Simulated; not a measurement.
Runs of the program on CrBrO. The structure is orthorhombic, space group Pmmn (No. 59). The conventional cell has a = 3.232 Å, b = 3.863 Å, c = 8.360 Å, α = 90.00°, β = 90.00°, γ = 90.00°. Around Br (site symmetry mm2) lie 2 Cr at 2.44 Å. Around Cr (site symmetry mm2) lie 4 O at 1.98 to 2.01 Å. Around O (site symmetry mm2) lie 4 Cr at 1.98 to 2.01 Å.

| task | level | cell | cutoff (eV) | points for each segment of the path | gap on the mesh (eV) | pressure (GPa) | moment (μB) | largest force (eV/Å) |
| --- | --- | --- | --- | --- | --- | --- | --- | --- |
| band structure | r2SCAN | as given | 500 | 14 | 1.15 | 3.9 | 6.00 | 1.33 |
| band structure | LDA | as given | 420 | 14 | none | (a) | 6.00 | 0.89 |
| relaxation of cell and atoms | PBEsol | relaxed | 420 | - | 0.42 | 0.0 | 6.00 | - |
| band structure | PBEsol | as given | 420 | 14 | 0.18 | (b) | 6.00 | 1.08 |

Alike in all rows: potentials or basis built-in PAW; spin collinear, ferromagnetic start; k mesh 8 × 7 × 4; smearing fermi-dirac 0.05 eV.

Q: Fill in the values left out.

A: (a) -2.8; (b) 1.0.

Caveats: only a ferromagnetic start was run, and an antiferromagnetic order may lie lower in energy; the PAW data sets come from PBE, with cores solved anew for the run's functional, which leaves a small shift of forces and pressure; forces of over 1 eV/Å show positions far from the minimum, so gaps and moduli don't describe the material at rest (some runs); this functional lacks dispersion, which binds the layers, so the pressure and a relaxed spacing across them are unreliable (some runs); the magnetic or orbital state may not be the lowest (some runs); semilocal functionals often make such compounds metallic where correlation or magnetic order opens a gap, which also shifts bond lengths (some runs); odd divisions of the mesh miss points on the zone boundary, where band edges often lie, so the gap on the mesh can be too wide (some runs).

A k mesh can miss the band edges, and the runs leave out spin-orbit coupling on Br.

A gap of «none» marks a metal or a gap under the smearing width.

Runs at the PBE level aren't shown here.

Wall time of the runs with 6 atoms in the input: PBEsol band structure, 1.7 min; LDA band structure, 2.1 min; r2SCAN band structure, 3.9 min; PBEsol cell relaxation, 5.2 min. They ran on 2 threads of Intel Xeon at 2.5 GHz (Skylake/Cascade Lake). Launch command: `dft run input.yaml --threads 2 --pin off --max-ram 5632MiB --backend cpu --events-out ev --progress --plain --runs-dir out`. The times give a sense of scale, and aren't a controlled comparison. The hosts were shared, and the program was a development build.
